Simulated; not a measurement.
**YZn across functionals**

```
Y Zn
1.0
     0.00000    2.96299    2.96299
     2.96299    0.00000    2.96299
     2.96299    2.96299    0.00000
Y Zn
1 1
Cartesian
  0.0000 0.0000 0.0000
  2.9630 2.9630 2.9630
```

Atoms are numbered in the order listed.

Structure from Materials Project entry mp-179 (possibly hypothetical), not relaxed further.

Spin polarisation is left out, and whether a magnetic state lies lower isn't shown here.

One fixed cell is solved with several functionals by all-electron LAPW, scalar-relativistically. A positive pressure means that the functional wants a larger cell.

Sampling and basis: a Γ-centred 11×11×11 k mesh, Fermi–Dirac smearing of 0.05 eV, basis error target 0.5 meV/atom, no spin polarisation.

Q: Order the settings by the pressure that they give at this fixed cell, lowest first.
A. PBEsol
B. PBE
C. r²SCAN
D. LDA

A: D (-4.54 GPa), A (-2.57 GPa), C (-0.80 GPa), B (-0.16 GPa).

| setting | P (GPa) | lowest level at Γ above −25 eV, from the valence-band top or, without a gap, the Fermi level (eV) |
| --- | --- | --- |
| r²SCAN | -0.80 | -23.76 |
| LDA | -4.54 | -22.74 |
| PBEsol | -2.57 | -22.75 |
| PBE | -0.16 | -22.84 |

Cost: 4 timed runs behind this (inputs of 2 atoms) took 17 s of wall time each, on one thread (processor not recorded). The program was a development build.
